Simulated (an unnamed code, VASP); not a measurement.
# GeS in VASP and in the unnamed code

```
Ge S
1.0
     1.95957   -5.60176    0.00000
     1.95957    5.60176    0.00000
     0.00000    0.00000    3.91257
Ge S
2 2
Direct
  0.13830 0.86170 0.25000
  0.86170 0.13830 0.75000
  0.35090 0.64910 0.25000
  0.64910 0.35090 0.75000
```

Change from the starting cell: volume scaled by 1.04.

Alike in both runs: task single point; functional PBE; k mesh 7 × 7 × 7; occupations fermi-dirac, width 0.05 eV; no spin polarisation.

```csv
,VASP,unnamed code
version,VASP 6.6.1,unnamed code
potentials or method,"VASP PAW PBE potentials, release 64 (Ge_d, S)",unnamed-code PAW
plane-wave cutoff (eV),520,420
valence electrons in the cell,40,40
```

The unnamed code gave:

* gap on the k mesh at the Fermi level (eV): 0.93
* least direct gap on the mesh (eV): 1.45
* pressure (GPa): -0.8
* largest component of the traceless stress (GPa): 0.57
* rms of the force components (eV/Å): 0.033

Q: What did VASP give for the same quantities?

A: gap on the k mesh at the Fermi level (eV): 0.92; least direct gap on the mesh (eV): 1.45; pressure (GPa): -0.9; largest component of the traceless stress (GPa): 0.51; rms of the force components (eV/Å): 0.037.

Atom by atom the forces differ by 0.005 eV/Å (rms over components).

Caveats: an odd mesh through Γ misses points on the zone boundary, where band edges often lie (VASP); odd divisions of the mesh miss points on the zone boundary, where band edges often lie, so the gap on the mesh can be too wide (unnamed code).

Cost of the runs:

- unnamed code: 3.8 s of wall time on 2 threads of an Arm Neoverse V2, started by `dft run input.yaml --threads 2 --pin off --max-ram 5120MiB --backend cpu --events-out ev --progress --plain --runs-dir out`.

Each time is that of a single run on a shared host, so it is rough. A time includes anything else that the run computed. The unnamed code was a development build. These times show the scale of the cost.
